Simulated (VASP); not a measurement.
The system is TlCu2S2 (Thalcusite).

```xyz
5
Lattice="-1.8885 1.8885 6.6895 1.8885 -1.8885 6.6895 1.8885 1.8885 -6.6895" Properties=species:S:1:pos:R:3 pbc="T T T"
Tl    0.0000    0.0000    0.0000
Cu    1.8885    0.0000    3.3448
Cu    0.0000    1.8885    3.3448
S     0.0000    0.0000    8.5626
S     0.0000    0.0000    4.8165
```

```yaml
Program: VASP 6.6.1
Task: relaxation of cell and atoms
Functional: LDA
Potentials_or_basis: VASP PAW LDA potentials, release 64 (Tl_d, Cu, S)
Cutoff: 600 eV
k_mesh: 7 × 7 × 7
Occupations: fermi-dirac, width 0.05 eV
Spin: no spin polarisation
```

At the start: pressure -7.4 GPa; volume 19.09 Å³/atom.

Task: How do energy, volume and symmetry change on relaxing?

Result: Over 9 steps the energy falls by 52.7 meV/atom and the volume is 17.61 Å³/atom (-7.7 %); space group I4/mmm (No. 139, to 0.05 Å).

The path:
```
step  energy change (eV)  largest force (eV/Å)  pressure (GPa)  volume (Å³)
   1              0.0000                1.1228           -7.36        95.44
   2             -0.2034                0.4621            4.63        83.83
   3             -0.2555                0.1111            0.13        87.13
   4             -0.2554                0.0863            0.32        86.97
   5             -0.2584                0.0583            0.32        87.15
   6             -0.2630                0.0262            0.31        87.67
   7             -0.2632                0.0449            0.30        87.78
   8             -0.2627                0.0661           -0.51        88.51
   9             -0.2635                0.0020            0.00        88.06
```

Final structure:
```yaml
crystal:
  lattice:
    - [-1.82185, 1.82185, 6.63287]
    - [1.82185, -1.82185, 6.63287]
    - [1.82185, 1.82185, -6.63287]
  atoms:
    - { symbol: Tl, position: [0.00000, 0.00000, 0.00000] }
    - { symbol: Cu, position: [0.25000, 0.75000, 0.50000] }
    - { symbol: Cu, position: [0.75000, 0.25000, 0.50000] }
    - { symbol: S, position: [0.64462, 0.64462, 0.00000] }
    - { symbol: S, position: [0.35538, 0.35538, 0.00000] }
```

Caveat: the run has no spin polarisation.

The LDA cell relaxation behind this (5 atoms in its input) took 50 min of wall time on one MPI rank of Intel Xeon Platinum 8375C (Ice Lake). The command was `mpirun -np 1 vasp_std > vasp.out`. The host was shared with other jobs, which can slow a run.
